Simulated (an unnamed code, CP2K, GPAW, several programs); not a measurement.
Many methods on one cell: MgZnO2 (R-3m)

A 4-atom cell of MgZnO2 (R-3m) from a materials database, relaxed with r2SCAN in the unnamed code, was computed with several methods. Space group R-3m (No. 166), trigonal; conventional cell a = 3.001 Å, c = 14.625 Å, 9.50 Å³ an atom. Around Mg lie 6 O at 2.10 Å; around Zn lie 6 O at 2.14 Å; around O lie 3 Mg at 2.10 Å and 3 Zn at 2.14 Å. (Simulation; spin polarisation is off.)

```cif
data_structure
_symmetry_space_group_name_H-M 'P 1'
_symmetry_Int_Tables_number 1
_cell_length_a 5.1737
_cell_length_b 5.1737
_cell_length_c 5.1737
_cell_angle_alpha 33.716
_cell_angle_beta 33.716
_cell_angle_gamma 33.716
_cell_volume 38.01
loop_
_atom_site_label
_atom_site_type_symbol
_atom_site_fract_x
_atom_site_fract_y
_atom_site_fract_z
_atom_site_occupancy
Mg1 Mg 0.00000 0.00000 0.00000 1
Zn1 Zn 0.50000 0.50000 0.50000 1
O1 O 0.25225 0.25225 0.25225 1
O2 O 0.74775 0.74775 0.74775 1
```

Gaps and times are for a single point on this cell; volume and bulk modulus come from each method's own relaxation or energy curve at fixed shape, which is too stiff where a cell has free coordinates or axes. Times are rough, from shared hosts (Arm Neoverse N1), and each method has its own mesh and cell size. A double dagger marks a value from a curve with shape and coordinates held. Gaps from k meshes are read at a limited set of points (mesh, symmetry points, PBE's band edges), so each method's own least gap may be somewhat smaller. Minimal bases can be far off for gaps. GLLB-SC's gap includes the derivative discontinuity. d marks a direct gap, i an indirect one (no mark: not told apart), a dash a value that wasn't computed or didn't pass its checks.

```json
{"method": "light PBE (260 eV and a coarse mesh)", "kind": "light plane-wave", "gap (eV)": "2.59 i", "own volume (Å³/atom)": "–", "bulk modulus (GPa)": "–", "atoms computed": "4", "processor time": "1.7 s"}
{"method": "PBE", "kind": "semilocal", "gap (eV)": "2.68 i", "own volume (Å³/atom)": "9.89", "bulk modulus (GPa)": "157‡", "atoms computed": "4", "processor time": "11 s"}
{"method": "r2SCAN", "kind": "semilocal", "gap (eV)": "3.38 i", "own volume (Å³/atom)": "9.50", "bulk modulus (GPa)": "179‡", "atoms computed": "4", "processor time": "26 s"}
{"method": "PBE/SZV (CP2K)", "kind": "small basis", "gap (eV)": "1.59 i", "own volume (Å³/atom)": "–", "bulk modulus (GPa)": "–", "atoms computed": "4"}
{"method": "PBE/single zeta (GPAW)", "kind": "small basis", "gap (eV)": "1.23 i", "own volume (Å³/atom)": "–", "bulk modulus (GPa)": "–", "atoms computed": "4"}
{"method": "PBE/DZVP (CP2K)", "kind": "small basis", "gap (eV)": "2.61 i", "own volume (Å³/atom)": "–", "bulk modulus (GPa)": "–", "atoms computed": "4"}
{"method": "GLLB-SC (GPAW)", "kind": "model potential", "gap (eV)": "4.73", "own volume (Å³/atom)": "–", "bulk modulus (GPa)": "–", "atoms computed": "4"}
```

Against r2SCAN (3.38 eV) and with closed or daggered gaps left aside, the nearest gap at the points sampled is that of PBE (-0.70 eV) and the farthest that of PBE/single zeta (GPAW) (-2.15 eV). r2SCAN is only a yardstick of convenience: semilocal gaps usually lie below measured ones, which GLLB-SC and hybrids aim to mend.
